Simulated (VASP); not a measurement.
An input for VASP 6.6.1 (SrAs2Ru2):

The input run.py:

```python
from ase.calculators.vasp import Vasp
from ase.dft.bandgap import bandgap
from ase.spacegroup import crystal

atoms = crystal(
    ['Ru', 'Sr', 'As'],
    basis=[[0.0, 0.5, 0.25], [0.0, 0.0, 0.0], [0.0, 0.0, 0.35677798]],
    spacegroup=139,
    setting=1,
    cellpar=[4.17480999, 4.17480999, 11.4009648, 90.0, 90.0, 90.0],
    primitive_cell=True,
)
calc = Vasp(
    directory='calc',
    xc='lda',
    pp='LDA',
    setups='recommended',
    prec='Accurate',
    encut=520,
    ediff=1e-06,
    ismear=-1,
    sigma=0.02,
    lreal=False,
    lasph=True,
    nelm=100,
    algo='Normal',
    isif=2,
    lwave=False,
    lcharg=True,
    ivdw=13,
    lelf=True,
    lvhar=True,
    kpts=[9, 9, 9],
    gamma=True,
)
atoms.calc = calc

print('energy (eV):', atoms.get_potential_energy())
print('free energy (eV):', atoms.get_potential_energy(force_consistent=True))
print('forces (eV/A):')
print(atoms.get_forces())
print('stress (eV/A^3, Voigt):', atoms.get_stress())
print('Fermi level (eV):', calc.get_fermi_level())
gap, top, bottom = bandgap(calc)
print('band gap (eV):', gap, 'from (spin, k, band)', top, 'to', bottom)
```

Potentials or basis: VASP PAW LDA potentials, release 64 (Ru_pv, Sr_sv, As).

The run is started by

```sh
$ python run.py
```

Q: How does this run end?

A: The run stopped without a result. It printed:

Output:

```text
Traceback (most recent call last):
  ...
ase.calculators.calculator.CalculationFailed: vasp in <dir> returned an error: 1 stderr is in vasp.out
```

OUTCAR:

```text
ENCUT = 520.000000
   EDIFF = 1.00e-06
   PREC = Accurate
   ISIF = 2
   ISMEAR = -1
   NELM = 100
   IVDW = 13
   LASPH = .TRUE.
   LREAL = .FALSE.
```

Among its messages:

```text
The xc functional is not supported. VDW_S6, VDW_S8, VDW_A1 and VDW_A2 have to be defined in INCAR. ---->  I REFUSE TO CONTINUE WITH THIS SICK JOB ... BYE!!! <----
```

The LDA+D4 single point behind this (5 atoms in its input) lasted 1.7 s of wall time on one MPI rank of Intel Xeon 6975P-C (Granite Rapids). The host was shared with other jobs, which can slow a run.
